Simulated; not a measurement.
Input of a run:

input.yaml

```yaml
crystal:
  lattice:
    - [0.0, 2.179, 2.179]
    - [2.179, 0.0, 2.179]
    - [2.179, 2.179, 0.0]
  atoms:
    - { symbol: Si, position: [0.0, 0.0, 0.0] }
    - { symbol: C, position: [0.75, 0.75, 0.75] }
hamiltonian:
  xc: pbe
  pseudopotentials: { kind: paw }
kpoints:
  mp_grid: { grid: [10, 10, 10] }
  band_path:
    path:
      - [[0.0, 0.0, 0.0], [0.5, 0.0, 0.5], [0.5, 0.25, 0.75], [0.375, 0.375, 0.75], [0.0, 0.0, 0.0], [0.5, 0.5, 0.5], [0.625, 0.25, 0.625], [0.5, 0.25, 0.75], [0.5, 0.5, 0.5], [0.375, 0.375, 0.75]]
      - [[0.625, 0.25, 0.625], [0.5, 0.0, 0.5]]
    npoints: 14
scf:
  occupations: { method: fermi_dirac, width: 0.05 }
  n_extra_bands: 6
output:
  forces: true
  stress: true
  eigenvalues: true
  fatbands: true
  write_density: true
  write_potential: true
  elf: true
  volumetric_format: npy
```

Potentials or basis: built-in PAW.

Run with:

```console
$ dft run input.yaml --threads 2 --pin off --max-ram 5120MiB --backend cpu --events-out ev --progress --plain --runs-dir out
```

(1) Predict the band gap on the k mesh.

(2) Predict the band gap along the path.

Answers

(1) 1.36 eV, indirect (least direct gap 4.55 eV).

(2) 1.36 eV, indirect (least direct gap 4.55 eV).

**Experimental background.**

“Insight into the structural, elastic and electronic properties of a new orthorhombic 6O-SiC polytype”, 2020, pmc:7200658 quotes, for a bulk crystal of SiC: band gap 2.4 eV (indirect).

Measured gap of SiC: 2.4 eV (indirect; quoted in “Insight into the structural, elastic and electronic properties of a new orthorhombic 6O-SiC polytype”, 2020, pmc:7200658). This calculation gives 1.36 eV (-1.04 eV). The value is that of PBE, without temperature or zero-point motion. Semilocal functionals fall short of measured gaps as a rule.

Time and hardware: the PBE band structure behind this (2 atoms in its input) took 1.4 s of wall time on 2 threads of AMD EPYC 7B13 (Zen 3), with a peak memory of 0.34 GiB. The host was shared, so the time is rough. The program was a development build.
